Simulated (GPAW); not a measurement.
# GaAs (F-43m) in GPAW: settings compared

The runs below take GaAs through equation of state, with vdW-DF, PBE.

All numbers are computed with GPAW 26.7.0; they aren't measurements. Logs are shortened: lines on timing, memory, paths and dates and some standing lists are left out, and cuts for length are marked. The log counts tension as positive stress, the text compression.

## Step 1: Starting point

Symmetry: F-43m, No. 216, cubic system. The conventional cell has a = 5.654 Å, b = 5.654 Å, c = 5.654 Å, α = 90.00°, β = 90.00°, γ = 90.00°. As (site symmetry -43m) has 4 Ga at 2.45 Å as nearest neighbours. Ga (site symmetry -43m) is surrounded by 4 As at 2.45 Å.

## Step 2: Equation of state, vdW-DF

Contents of run.py:

```python
from ase import Atoms
from ase.eos import EquationOfState
from ase.io import Trajectory
from ase.units import GPa
from gpaw import GPAW, PW

atoms = Atoms(['As', 'Ga'],
              cell=[[0.0, 2.82685, 2.82685],
                    [2.82685, 0.0, 2.82685],
                    [2.82685, 2.82685, 0.0]],
              scaled_positions=[[0.75, 0.75, 0.75],
                                [0.0, 0.0, 0.0]],
              pbc=True)

traj = Trajectory('eos.traj', 'w')
volumes, energies = [], []
for x in [0.94, 0.96, 0.98, 1.0, 1.02, 1.04, 1.06]:
    a = atoms.copy()
    a.set_cell(atoms.cell * x**(1 / 3), scale_atoms=True)
    calc = GPAW(mode=PW(600),
                xc={'name': 'vdW-DF', 'backend': 'libvdwxc'},
                kpts={'size': (8, 8, 8), 'gamma': True},
                occupations={'name': 'fermi-dirac', 'width': 0.05},
                nbands=11,
                convergence={'density': 1e-05, 'energy': 1e-05},
                maxiter=150,
                txt=f'eos-{x:.2f}.txt')
    a.calc = calc
    energies.append(a.get_potential_energy(force_consistent=True))
    volumes.append(a.get_volume())
    calc.write(f'eos-{x:.2f}.gpw')
    traj.write(a)
    print(f'{x:.2f} {volumes[-1]:10.4f} A^3 {energies[-1]:14.6f} eV', flush=True)

v0, e0, B = EquationOfState(volumes, energies, eos='birchmurnaghan').fit()
print(f'V0 = {v0:.4f} A^3, E0 = {e0:.6f} eV, B0 = {B / GPa:.2f} GPa')
```

Potentials or basis: GPAW PAW data sets (gpaw-data 1.2.1), pw.

Command:

```console
OMP_NUM_THREADS=1 python run.py
```

What it wrote:

```text
__  _  _
 | _ |_)|_||  |
 |__||  | ||/\| - 26.7.0

Input parameters:
  mode=PW(ecut=600.0),
  convergence={'density': 1e-05, 'energy': 1e-05},
  kpts=MonkhorstPack(size=(8, 8, 8), gamma=True),
  maxiter=150,
  nbands=11,
  occupations=Occupations(name='fermi-dirac', width=0.05),
  xc=XC(name='vdW-DF', backend='libvdwxc')

Diagonalizing LCAO Hamiltonian
Converting LCAO to pw mode

                    As

       Ga

Atoms  # Å, Bohr magnetons
|   | symbol |        x |        y |        z |    initial magnetic moments |
|---|--------|----------|----------|----------|-----------------------------|
| 0 |     As | 4.182967 | 4.182967 | 4.182967 | ( 0.0000,  0.0000,  0.0000) |
| 1 |     Ga | 0.000000 | 0.000000 | 0.000000 | ( 0.0000,  0.0000,  0.0000) |

Unit cell  # Å
| periodic |        x |        y |        z |  lengths |    angles |
|----------|----------|----------|----------|----------|-----------|
|      yes | 0.000000 | 2.788645 | 2.788645 | 3.943739 | 60.000000 |
|      yes | 2.788645 | 0.000000 | 2.788645 | 3.943739 | 60.000000 |
|      yes | 2.788645 | 2.788645 | 0.000000 | 3.943739 | 60.000000 |

Number of symmetries: 24
Symmetry operations  # r_c * U_cc + t_c -> r_c
|    | kind |            matrix            |
|----|------|------------------------------|
|  0 |  E   |  1, 0, 0,  0, 1, 0,  0, 0, 1 |
|  1 |  σ   |  1, 0, 0,  0, 0, 1,  0, 1, 0 |
|  2 |  σ   |  1, 0,-1,  0, 1,-1,  0, 0,-1 |
|  3 |  C3  |  1, 0,-1,  0, 0,-1,  0, 1,-1 |
|  4 |  C3  |  1,-1, 0,  0,-1, 1,  0,-1, 0 |
|  5 |  σ   |  1,-1, 0,  0,-1, 0,  0,-1, 1 |
|  6 |  σ   |  0, 1, 0,  1, 0, 0,  0, 0, 1 |
|  7 |  C3  |  0, 1, 0,  0, 0, 1,  1, 0, 0 |
|  8 |  C2  |  0, 1,-1,  1, 0,-1,  0, 0,-1 |
|  9 |  S4  |  0, 1,-1,  0, 0,-1,  1, 0,-1 |
| 10 |  C3  |  0, 0, 1,  1, 0, 0,  0, 1, 0 |
| 11 |  σ   |  0, 0, 1,  0, 1, 0,  1, 0, 0 |
| 12 |  S4  |  0, 0,-1,  1, 0,-1,  0, 1,-1 |
| 13 |  C3  |  0, 0,-1,  0, 1,-1,  1, 0,-1 |
| 14 |  S4  |  0,-1, 1,  1,-1, 0,  0,-1, 0 |
| 15 |  C2  |  0,-1, 1,  0,-1, 0,  1,-1, 0 |
| 16 |  C3  |  0,-1, 0,  1,-1, 0,  0,-1, 1 |
| 17 |  S4  |  0,-1, 0,  0,-1, 1,  1,-1, 0 |
| 18 |  S4  | -1, 1, 0, -1, 0, 1, -1, 0, 0 |
| 19 |  C3  | -1, 1, 0, -1, 0, 0, -1, 0, 1 |
| 20 |  C3  | -1, 0, 1, -1, 1, 0, -1, 0, 0 |
| 21 |  S4  | -1, 0, 1, -1, 0, 0, -1, 1, 0 |
| 22 |  σ   | -1, 0, 0, -1, 1, 0, -1, 0, 1 |
| 23 |  C2  | -1, 0, 0, -1, 0, 1, -1, 1, 0 |

BZ-sampling:
  Number of BZ points: 512
  Number of IBZ points: 29

  Monkhorst-Pack size: [8, 8, 8]
  Monkhorst-Pack shift: [0.0625, 0.0625, 0.0625]

K-points  # in reciprocal-cell coordinates
|     |                                coordinates |     weight |
|-----|--------------------------------------------|------------|
|   0 | (  0.00000000,   0.00000000,   0.00000000) | 0.00195312 |
|   1 | (  0.12500000,   0.12500000,   0.00000000) | 0.01171875 |
|   2 | (  0.12500000,   0.12500000,   0.12500000) | 0.01562500 |
|   3 | (  0.25000000,   0.12500000,   0.12500000) | 0.02343750 |
|   4 | (  0.25000000,   0.25000000,   0.00000000) | 0.01171875 |
|   5 | (  0.25000000,   0.25000000,   0.12500000) | 0.04687500 |
|   6 | (  0.25000000,   0.25000000,   0.25000000) | 0.01562500 |
|   7 | (  0.37500000,   0.25000000,  -0.37500000) | 0.04687500 |
|   8 | (  0.37500000,   0.25000000,   0.12500000) | 0.04687500 |
|   9 | (  0.37500000,   0.25000000,   0.25000000) | 0.04687500 |
| ... |                                            |            |
|  28 | (  0.50000000,   0.50000000,   0.50000000) | 0.00781250 |

Plane wave coefficients: 1459
Cutoff: 600.0 eV

Spin-components: 1 (collinear spins)
Bands:           11
Projectors:      10
Spin-degeneracy: 2
Datatype:        complex128

Parallelization:
  kpt:    1
  domain: 1
  band:   1

Density:
  Valence electrons: 8.0
  Components: 1
  Grid points: [24 24 24]
  Charge: 0.0  # |e|

Potential:
  Grid points: [24 24 24]

species:
  As:
    name:    Arsenic
    Z:       33.0
    valence: 5
    core:    28
    charge:  0.0  # [|e|]
    compensation charges:
      type: gauss
      rc: 0.33  # [Å]
      lmax: 2
    cutoffs:
      filter: 1.87  # [Å]
      core: 2.96  # [Å]
    projectors
    | kind |    occ | energy [eV] | rcut [Å] |
    |------|--------|-------------|----------|
    |   4s |  2.000 |     -14.425 |    1.058 |
    |   4p |  3.000 |      -5.155 |    1.058 |
    |    s |        |      12.786 |    1.058 |
    |    p |        |      22.056 |    1.058 |
    |    d |        |       0.000 |    1.058 |

    Using partial waves for As as LCAO basis

  Ga:
    name:    Gallium
    Z:       31.0
    valence: 3
    core:    28
    charge:  0.0  # [|e|]
    compensation charges:
      type: gauss
      rc: 0.37  # [Å]
      lmax: 2
    cutoffs:
      filter: 2.06  # [Å]
      core: 4.17  # [Å]
    projectors
    | kind |    occ | energy [eV] | rcut [Å] |
    |------|--------|-------------|----------|
    |   4s |  2.000 |      -8.879 |    1.164 |
    |   4p |  1.000 |      -2.530 |    1.164 |
    |    s |        |      18.332 |    1.164 |
    |    p |        |      24.682 |    1.164 |
    |    d |        |       0.000 |    1.164 |

    Using partial waves for Ga as LCAO basis

Reference energy: -114396.396665  # eV

eigensolver:
  PPCG
  Converge bands: occupied
  niter=2

density mixing:
  MSR1-Mixer
  Pratt-step length: 0.05
  Maximum mixing coefficient: 0.75
  Old densities: 10
  SVD Regularization: 0.005
  Good broyden scale: 1.0
  Trust region scale: 1.0
  Backstep threshold: 4.0
  History deletion threshold: 6.0
  Fourier metric: weight=20.0, sigma=0.015

occupation numbers:
  Fermi-Dirac:
    width: 0.0500  # eV

poisson solver:
  ecut: 4800.0  # eV

xc functional:
  name: vdW-DF with libvdwxc
  Mode: serial
  Semilocal: GGA_X_PBE_R+LDA_C_PW with 2 nearest neighbor stencil
  Local blocksize: 48 x 48 x 48
  PAW datasets: revPBE

convergence criteria:
- Maximum integral of absolute [dens]ity change: 1e-05 electrons / valence electron
- Maximum [total energy] change in last 3 cyles: 1e-05 eV / valence electron
- Maximum integral of absolute [eigenst]ate change: 4e-08 eV^2 / valence electron
maximum number of iterations: 150

SCF iterations
|iter     | |      energy | eigst |  dens |
|---------|-|-------------|-------|-------|
|iter:   1| |  -77.744632 | -0.57 |       |
|iter:   2| |  -77.723948 | -2.91 | -0.88 |
|iter:   3| |  -77.641298 | -2.06 | -0.91 |
|iter:   4| |  -77.644298 | -3.81 | -1.50 |
|iter:   5| |  -77.644778 | -4.61 | -1.98 |
|iter:   6| |  -77.644792 | -5.70 | -2.81 |
|iter:   7| |  -77.644794c| -7.59c| -3.63 |
|iter:   8| |  -77.644794c| -8.25c| -4.02 |
|iter:   9| |  -77.644794c| -8.88c| -5.30c|

Converged in 9 steps
Energy contributions relative to reference atoms: (reference = -114396.396665)

Energy contributions:
  Kinetic:          37.850487
  Coulomb:         -33.287393
  Zero:             -0.011294
  External:          0.000000
  Xc:              -82.196595
  Entropy:          -0.000000
  Spinorbit:         0.000000
  ----------------------------
  Free energy:     -77.644794
  Extrapolated:    -77.644794

dipole moment: (-10.723562, -10.723562, -10.723562)  # |e|*Ang

Fermi level: 5.929
Eigenvalues  # (at kpt = [0.000, 0.000, 0.000])
| band index |      eig [eV] | occ [0-2] |
|------------|---------------|-----------|
|          0 |        -7.534 |     2.000 |
|          1 |         5.419 |     2.000 |
|          2 |         5.419 |     2.000 |
|          3 |         5.419 |     2.000 |
|          4 |         6.382 |     0.000 |
|          5 |         9.257 |     0.000 |
|          6 |         9.257 |     0.000 |
|          7 |         9.257 |     0.000 |
|          8 |        13.493 |     0.000 |
|          9 |        15.631 |     0.000 |
|         10 |        15.632 |     0.000 |

Gap: 0.963 eV
Transition (v -> c):
  (s=0, k=0, n=3, [0.00, 0.00, 0.00]) -> (s=0, k=0, n=4, [0.00, 0.00, 0.00])
No difference between direct/indirect transitions
# Writing to eos-0.96.gpw (mode='')
```

It took 27 s on 1 thread of AMD EPYC 9R45 (Zen 5), shared host; peak memory 0.27 GiB.

Results:

```yaml
Equilibrium_volume: "25.32 Å³/atom (rough: see the caveat)"
Bulk_modulus: 50 GPa (rough)
```

Energy against volume, from the lowest point:
| volume (Å³/atom) | energy (meV/atom) |
| --- | --- |
| 21.234 | 136.86 |
| 21.686 | 100.41 |
| 22.138 | 70.21 |
| 22.590 | 45.62 |
| 23.041 | 26.10 |
| 23.493 | 11.14 |
| 23.945 | 0.00 |

Caveat: the minimum lies near or beyond the end of the volumes run; the PAW data sets were made with another functional, which shifts forces and pressure a little.

## Step 3: Equation of state, PBE

Contents of run.py:

```python
from ase.eos import EquationOfState
from ase.io import Trajectory, read
from ase.units import GPa
from gpaw import GPAW, PW, setup_paths

setup_paths.insert(0, '.')

atoms = read('GaAs.xyz')

traj = Trajectory('eos.traj', 'w')
volumes, energies = [], []
for x in [0.94, 0.96, 0.98, 1.0, 1.02, 1.04, 1.06]:
    a = atoms.copy()
    a.set_cell(atoms.cell * x**(1 / 3), scale_atoms=True)
    calc = GPAW(mode=PW(600),
                xc='PBE',
                kpts={'size': (8, 8, 8), 'gamma': True},
                occupations={'name': 'fermi-dirac', 'width': 0.05},
                nbands=11,
                convergence={'density': 1e-05, 'energy': 1e-05},
                maxiter=150,
                txt=f'eos-{x:.2f}.txt')
    a.calc = calc
    energies.append(a.get_potential_energy(force_consistent=True))
    volumes.append(a.get_volume())
    p = -a.get_stress()[:3].mean() / GPa
    calc.write(f'eos-{x:.2f}.gpw')
    traj.write(a)
    print(f'{x:.2f} {volumes[-1]:10.4f} A^3 {energies[-1]:14.6f} eV {p:9.3f} GPa', flush=True)

v0, e0, B = EquationOfState(volumes, energies, eos='birchmurnaghan').fit()
print(f'V0 = {v0:.4f} A^3, E0 = {e0:.6f} eV, B0 = {B / GPa:.2f} GPa')
```

Contents of GaAs.xyz:

```xyz
2
Lattice="0.0000000000 2.8268500000 2.8268500000 2.8268500000 0.0000000000 2.8268500000 2.8268500000 2.8268500000 0.0000000000" Properties=species:S:1:pos:R:3 pbc="T T T"
As     4.2402750000      4.2402750000      4.2402750000
Ga     0.0000000000      0.0000000000      0.0000000000
```

Potentials or basis: PAW data sets generated in the run's folder for this functional, pw.

Command:

```console
gpaw-setup -f PBE As Ga
OMP_NUM_THREADS=1 python run.py
```

Wall time 26 s (1 thread of AMD EPYC 9R45 (Zen 5), shared host); peak memory 0.22 GiB.

Results (log left out):

| Item | Value |
| --- | --- |
| Equilibrium volume | 23.99 Å³/atom (rough: see the caveat) |
| Bulk modulus | 62 GPa (rough) |

Energy against volume, from the lowest point:
```
volume (Å³/atom)  energy (meV/atom)
          21.234              78.12
          21.686              52.45
          22.138              32.58
          22.590              17.91
          23.041               7.91
          23.493               2.09
          23.945               0.00
```

Caveat: the minimum lies near or beyond the end of the volumes run.
